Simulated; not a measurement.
Runs of the program on NiPt. Symmetry: P4/mmm, No. 123, tetragonal system. Conventional cell: a = 2.710 Å, b = 2.710 Å, c = 3.578 Å, α = 90.00°, β = 90.00°, γ = 90.00°. Pt (site symmetry 4/mmm) has 8 Ni at 2.62 Å and 4 Pt at 2.71 Å as nearest neighbours. Around Ni (site symmetry 4/mmm) lie 8 Pt at 2.62 Å and 4 Ni at 2.71 Å. The cell comes from a database or a generator and needn't be the stable form of this composition.

```tsv
level	pressure (GPa)	moment (μB)	relaxed volume (Å³/atom)
revPBE	0.0	1.06	13.63
LDA	0.0	0.85	12.51
RPBE	0.0	(b)	(a)
PBEsol	0.0	(c)	12.84
BLYP	0.0	0.99	14.19
```

Alike in all rows: task relaxation of cell and atoms; potentials or basis all-electron LAPW, scalar-relativistic; spin collinear, ferromagnetic start; cell relaxed; k mesh 7 × 7 × 6; smearing fermi-dirac 0.05 eV; basis error allowed 0.001 eV/atom.

Fill in the values left out.

(a) 13.72; (b) 1.08; (c) 0.97.

Caveats: the k mesh is thin for a metal, which can move the energy by tens of meV per atom.

Runs at the PBE level aren't shown here.

Time and hardware: 5 timed runs behind this (inputs of 2 atoms) needed 72 s to 1.7 min of wall time each (median 85 s), on 2 threads of Arm Neoverse V2. The hosts were shared with other jobs. The program was a development build.
